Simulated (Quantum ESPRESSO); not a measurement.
The system is SnAs.

```xyz
2
Lattice="0.0000 2.8405 2.8405 2.8405 0.0000 2.8405 2.8405 2.8405 0.0000" Properties=species:S:1:pos:R:3 pbc="T T T"
Sn    0.0000    0.0000    0.0000
As    2.8405    2.8405    2.8405
```

Base run:

| Property | Result |
| --- | --- |
| Program | Quantum ESPRESSO 7.5 |
| Functional | LDA |
| Potentials or basis | GBRV 1.5 LDA |
| Cutoff | 925 eV |
| Density cutoff | 7401 eV |
| k mesh | 8 × 8 × 8 |
| Occupations | fermi-dirac, width 0.05 eV |
| Spin | no spin polarisation |

Its results: band gap on the k mesh none (metal or under the smearing width); pressure -0.3 GPa.

Question: The run is repeated on the same cell with these changes: functional from LDA to PBEsol; potentials or basis from GBRV 1.5 LDA to GBRV 1.5 PBEsol. What comes out?

Answer: Band gap on the k mesh none (metal or under the smearing width); pressure 1.3 GPa.

Caveats: some levels on the path didn't converge; spin-orbit coupling is left out, which moves the levels of the heavy elements.

Wall-clock times with 2 atoms in the input: PBEsol band structure, 66 s; LDA band structure, 69 s. They ran on 2 MPI ranks of Arm Neoverse V2. Each time covers all that its run computed. The hosts were shared with other jobs.
